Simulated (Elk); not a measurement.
**LiH in Elk: the effect of functional**

Crystal: LiH.

```
Li H
1.0
     0.00000    2.03675    2.03675
     2.03675    0.00000    2.03675
     2.03675    2.03675    0.00000
Li H
1 1
Direct
  0.00000 0.00000 0.00000
  0.50000 0.50000 0.50000
```

Alike in all runs:

```yaml
Program: Elk 11.2.3 (patched build)
Task: band structure
Potentials_or_basis: APW+lo
rgkmax: 8
k_mesh: 11 × 11 × 11
Occupations: fermi-dirac, width 0.05 eV
Spin: no spin polarisation
```

```csv
functional,gap on the mesh (eV)
LDA,2.85
PBEsol,?
TB-mBJ,5.22
```

**Question.** What does the run with functional PBEsol give?

**Answer.** gap on the mesh 2.97 eV.

Caveats: the mesh misses the band edges, which the band path finds closer together; this is a model potential without an energy functional, so only levels have meaning (some runs).

Runs at the PBE level aren't shown here.

Wall time of the runs with 2 atoms in the input: LDA band structure, 8.7 s; PBEsol band structure, 12 s; TB-mBJ band structure, 17 s. They ran on 2 threads of Arm Neoverse V2. This isn't a like-for-like benchmark. The hosts were shared with other jobs, which can slow a run.
